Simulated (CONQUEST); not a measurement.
# Ti under changes of volume

One of the cells (17.065 Å³/atom); the others are scaled copies at fixed shape and fractional positions:

```
Ti
1.0
     2.88987    0.00000    0.00000
     0.00000    2.88987    0.00000
     0.00000    0.00000    4.08689
Ti
2
Direct
  0.00000 0.00000 0.00000
  0.50000 0.50000 0.50000
```

This isn't the form of Ti at room conditions, which is hcp.

| Item | Value |
| --- | --- |
| Program | CONQUEST 1.3 |
| Functional | PBE |
| Potentials or basis | PseudoDojo NC PBE, DZP, grid of 32 × 32 × 48 points |
| k mesh | 9 × 9 × 7 |
| Occupations | fermi-dirac, width 0.05 eV |
| Spin | no spin polarisation |

```csv
volume (Å³/atom),energy over the lowest point (meV/atom),pressure (GPa)
15.727,81.58,14.9
16.062,53.97,11.3
16.396,32.95,9.1
17.065,?,?
17.400,0.90,2.1
17.735,0.00,-1.0
```

What does the run at 17.065 Å³/atom give?

Energy over the lowest point 7.29 meV/atom; pressure 3.0 GPa.

Worked out: A Birch-Murnaghan fit of order 3 (a polynomial in V^(-2/3)) to the other rows has its minimum at 17.64 Å³/atom with B0 = V·E''(V) = 110 GPa (rough, since the energies scatter). It gives 6.56 meV/atom at 17.065 Å³/atom, against the run's 7.29, and -dE/dV = 3.8 GPa, against 3.0.

Energies are extrapolated to zero smearing.

Caveats: the basis of atomic orbitals isn't converged, which shifts pressures, moduli and gaps; the run breaks the cell's symmetry a little (some runs).

Time and hardware: 6 timed runs behind this (PBE equation of state) needed 60 to 71 s of wall time each (median 63 s), on one thread of Intel Xeon Platinum 8581C (Emerald Rapids). Launch command: `OMP_NUM_THREADS=1 Conquest`. The hosts were shared, so the times are rough.
